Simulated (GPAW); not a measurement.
A run of GPAW 26.7.0:

The input run.py:

```python
from ase.filters import FrechetCellFilter
from ase.io import read, write
from ase.optimize import BFGS
from ase.units import GPa
from gpaw import GPAW, PW, setup_paths

setup_paths.insert(0, '.')

atoms = read('POSCAR')

calc = GPAW(mode=PW(600),
            xc='PBEsol',
            kpts={'size': (8, 8, 8), 'gamma': True},
            occupations={'name': 'fermi-dirac', 'width': 0.05},
            nbands=11,
            convergence={'density': 1e-05, 'forces': 0.0001},
            maxiter=150,
            txt='gpaw.txt')
atoms.calc = calc
opt = BFGS(FrechetCellFilter(atoms, scalar_pressure=20 * GPa), trajectory='relax.traj', logfile='-')
done = opt.run(fmax=0.02, steps=60)
calc.write('gs.gpw')
write('result.traj', atoms)
print('Converged:', done)
print('Cell:', atoms.cell.cellpar().round(4))
print('Volume:', round(atoms.get_volume(), 4))
print(atoms.get_scaled_positions().round(5))
```

The input POSCAR:

```
AlP
1.0
    0.0000000000      2.7255000000      2.7255000000
    2.7255000000      0.0000000000      2.7255000000
    2.7255000000      2.7255000000      0.0000000000
P Al
1 1
Direct
    0.7500000000      0.7500000000      0.7500000000
    0.0000000000      0.0000000000      0.0000000000
```

Potentials or basis: PAW data sets generated in the run's folder for this functional, pw.

Run with:

```bash
$ gpaw-setup -f PBEsol Al P
$ OMP_NUM_THREADS=1 python run.py
```

Hardware: 1 thread of Intel(R) Xeon(R) Processor @ 2.70GHz, on a shared host.

Q: How long does it take, and how much memory?

A: Wall time 48 s on 1 thread of Intel(R) Xeon(R) Processor @ 2.70GHz, on a shared host, peak memory 0.17 GiB. Counts: scf iterations 38, plane waves 1365, bands 11, k points 29, ion steps 4.
